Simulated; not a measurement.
**TiAl: equation of state with r2SCAN**

TiAl:

```xyz
2
Lattice="3.1791 0.0000 0.0000 0.0000 3.1791 0.0000 0.0000 0.0000 3.1791" Properties=species:S:1:pos:R:3 pbc="T T T"
Ti    0.0000    0.0000    0.0000
Al    1.5895    1.5895    1.5895
```

The cell comes from a database or a generator and needn't be the stable form of this composition.

```json
{
  "Program": "unnamed code",
  "Task": "equation of state",
  "Functional": "r2SCAN",
  "Potentials or basis": "all-electron LAPW, scalar-relativistic",
  "Basis error allowed": "0.001 eV/atom",
  "k mesh": "8 × 8 × 8",
  "Occupations": "fermi-dirac, width 0.05 eV",
  "Spin": "no spin polarisation"
}
```

The equilibrium volume is 15.98 Å³/atom and the bulk modulus is 120 GPa. The pressure derivative of the bulk modulus is 3.9.

Energy against volume, from the lowest point:
| volume (Å³/atom) | energy (meV/atom) |
| --- | --- |
| 15.101 | 19.43 |
| 15.422 | 7.40 |
| 15.743 | 1.11 |
| 16.065 | 0.00 |
| 16.386 | 3.59 |
| 16.707 | 11.45 |
| 17.028 | 23.19 |

All runs of the series together: 87 s on 1 thread of Intel(R) Xeon(R) Platinum 8259CL CPU @ 2.50GHz (Skylake/Cascade Lake) (shared host).
